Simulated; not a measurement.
Runs of the program on ScS. It takes space group Fm-3m (No. 225, cubic). The conventional cell has a = 5.166 Å, b = 5.166 Å, c = 5.166 Å, α = 90.00°, β = 90.00°, γ = 90.00°. Around Sc (site symmetry m-3m) lie 6 S at 2.58 Å. Around S (site symmetry m-3m) lie 6 Sc at 2.58 Å.

```tsv
task	level	spin	cell	k mesh	cutoff (eV)	smearing	basis error allowed	gap on the mesh (eV)	pressure (GPa)	relaxed volume (Å³/atom)
single point	PBE	off	as given	9 × 9 × 9	221	gaussian 0.021 eV	0.001 eV/atom	none	3.1	-
relaxation of cell and atoms	BLYP+D3(BJ)	off	relaxed	9 × 9 × 9	-	fermi-dirac 0.05 eV	0.001 eV/atom	-	0.0	(a)
single point	PBE	off	as given	6 × 6 × 6	194	fermi-dirac 0.04 eV	0.003 eV/atom	none	3.1	-
elastic constants	PBEsol	off	as given	7 × 7 × 7	234	fermi-dirac 0.05 eV	0.001 eV/atom	none	(c)	-
single point	PBE	off	as given	9 × 9 × 9	221	gaussian 0.017 eV	0.001 eV/atom	none	3.1	-
relaxation of cell and atoms	revPBE+D4	off	relaxed	9 × 9 × 9	-	fermi-dirac 0.05 eV	0.001 eV/atom	-	0.0	16.95
relaxation of cell and atoms	LDA	off	relaxed	9 × 9 × 9	-	fermi-dirac 0.05 eV	0.001 eV/atom	-	0.0	16.57
elastic constants	PBE	off	as given	7 × 7 × 7	235	fermi-dirac 0.05 eV	0.001 eV/atom	none	3.2	-
single point	r2SCAN	collinear, ferromagnetic start	as given	9 × 9 × 9	221	gaussian 0.05 eV	0.001 eV/atom	none	2.7	-
relaxation of cell and atoms	revPBE	off	relaxed	9 × 9 × 9	-	fermi-dirac 0.05 eV	0.001 eV/atom	-	0.0	(b)
single point	PBE	off	as given	9 × 9 × 9	221	gaussian 0.022 eV	0.001 eV/atom	none	3.1	-
single point	PBEsol	off	as given	9 × 9 × 9	221	gaussian 0.05 eV	0.001 eV/atom	none	-1.3	-
```

Alike in all rows: potentials or basis all-electron LAPW, scalar-relativistic.

Task: Estimate the missing entries.

Result: (a) 17.00; (b) 18.13; (c) -1.2.

Caveats: the k mesh is thin for a metal, which can move the energy by tens of meV per atom (some runs); a metal's response needs a denser mesh (some runs); elastic constants of metals need much finer meshes, so these are rough (some runs); the cell is more than 3 GPa from zero pressure, which shifts response properties (some runs); the starting moments weren't kept (some runs).

A gap of «none» marks a metal or a gap under the smearing width.

Run times: 12 timed runs behind this (inputs of 2 atoms) took 2.5 to 36 s of wall time each (median 14 s), on one thread of Arm Neoverse V1. Of these: PBEsol single point, 4.8 s; BLYP+D3(BJ) cell relaxation, 13 s; revPBE+D4 cell relaxation, 14 s; revPBE cell relaxation, 15 s; PBEsol elastic-constant run, 30 s; r2SCAN single point, 36 s. Launch command: `dft run input.yaml --threads 1 --pin off --max-ram 3072MiB --backend cpu --events-out ev --progress --plain --runs-dir out`. Each time covers all that its run computed. The hosts were shared, and the program was a development build.
